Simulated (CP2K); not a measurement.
# TiPt under changes of volume

One of the cells (16.261 Å³/atom); the others are scaled copies at fixed shape and fractional positions:

```
Pt Ti
1.0
     3.19200    0.00000    0.00000
     0.00000    3.19200    0.00000
     0.00000    0.00000    3.19200
Pt Ti
1 1
Direct
  0.00000 0.00000 0.00000
  0.50000 0.50000 0.50000
```

| Item | Value |
| --- | --- |
| Program | CP2K 2026.2 |
| Functional | LDA |
| Potentials or basis | GTH_POTENTIALS Pt GTH-PADE-q18, Ti GTH-PADE-q12; TZVP-MOLOPT-PBE-GTH basis |
| Density cutoff | 6123 eV |
| k mesh | 8 × 8 × 8 |
| Occupations | fermi-dirac, width 0.01 eV |
| Spin | no spin polarisation |

| volume (Å³/atom) | energy over the lowest point (meV/atom) | pressure (GPa) |
| --- | --- | --- |
| 15.286 | 0.00 | -9.2 |
| 15.611 | 23.42 | -13.7 |
| 15.936 | 55.45 | -17.7 |
| 16.261 | 95.17 | -21.3 |
| 16.587 | ? | ? |
| 16.912 | 194.27 | -27.3 |
| 17.237 | 252.19 | -29.7 |

**Question.** What does the run at 16.587 Å³/atom give?

**Answer.** Energy over the lowest point 141.70 meV/atom; pressure -24.5 GPa.

Worked out: A Birch-Murnaghan fit of order 3 (a polynomial in V^(-2/3)) to the other rows has no minimum within the range. It gives 141.77 meV/atom at 16.587 Å³/atom, against the run's 141.70, and -dE/dV = -24.5 GPa, against -24.5.

Energies are extrapolated to zero smearing.

Caveats: the basis of atomic orbitals isn't converged, which shifts pressures, moduli and gaps.

Time and hardware: 7 timed runs behind this (LDA single point; inputs of 2 atoms) needed 42 to 70 s of wall time each (median 52 s), on one thread of Intel Xeon Platinum 8488C (Sapphire Rapids). Launch command: `OMP_NUM_THREADS=1 cp2k.psmp -i tipt_eos.inp -o tipt_eos.out`. The hosts were shared, so the times are rough.
